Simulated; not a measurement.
**Cold compression of AgPd**

```xyz
2
Lattice="1.4119 0.8152 4.6344 -1.4119 0.8152 4.6344 0.0000 -1.6304 4.6344" Properties=species:S:1:pos:R:3 pbc="T T T"
Ag    0.0000    0.0000    0.0000
Pd    0.0000    0.0000    6.9515
```

The base volume is that of a database entry, so it needn't be at zero pressure; the structure needn't be the stable phase, at rest or compressed.

Its volume is scaled at fixed shape and fractional positions.

Level of theory: DFT with PBE, scalar-relativistic, in the program; a Γ-centred 15×15×15 k mesh, Fermi–Dirac smearing of 0.05 eV, no spin polarisation. LAPW: all electrons, basis error target 1 meV/atom; PAW: frozen-core files, cutoff 420 eV; norm-conserving: pseudopotentials, cutoff 1116 eV.

Energies are extrapolated to zero smearing and count from the unscaled cell; pressure is positive in compression; gaps take the mesh and a band path. No temperature or zero-point motion is included.

```csv
V/V0,V (Å³/atom),P LAPW (GPa),ΔE LAPW (eV/atom),P PAW − LAPW (GPa),ΔE PAW − LAPW (meV/atom)
1.00,16.00,?,0.000,0.06,0.0
0.75,12.00,?,0.928,0.03,1.8
0.55,8.80,427.0,5.350,-0.38,-1.3
0.50,8.00,626.9,7.947,-0.40,-3.3
```

(1) Give the missing entry: row "0.75", column "P LAPW (GPa)".

(2) Fill in "P LAPW (GPa)" for the row "1.00".

(3) From the table, what is the rise of the enthalpy H = E + pV up to the last row, and how stiff is the crystal between the last two rows?

(4) At the smallest volume, how far does norm-conserving lie from LAPW in pressure?

(5) How do the Löwdin populations by LAPW change from the unscaled cell to the last row?

Results:

(1) 94.7.

(2) 3.42.

(3) ΔH = 7.947 eV + (626.9 GPa × 8.00 Å³ − 3.42 GPa × 16.00 Å³) × 0.006242 eV/(GPa·Å³) = 38.91 eV/atom, of which pV makes 80 %. The mean bulk modulus there is −ΔP/Δln V = 2100 GPa.

(4) norm-conserving: +0.44 GPa, on a LAPW pressure of 626.9 GPa.

(5) Ag 4s 1.99 → 1.96, Ag 4d 9.88 → 9.85, Pd 4d 9.48 → 9.57 electrons an atom. These are projections on the shells that the free atoms fill; 0.54 e a cell lies outside them at the start and 0.51 e at the end.

Cost: 9 timed runs behind this (inputs of 2 atoms) took 7.7 s to 2 min of wall time each (median 20 s), on one thread of AMD EPYC 7R13 (Zen 3). Launch command: `dft run input.yaml --threads 1 --pin off --max-ram 2048MiB --backend cpu --events-out ev --progress --plain --runs-dir out`. The hosts were shared, and the program was a development build.
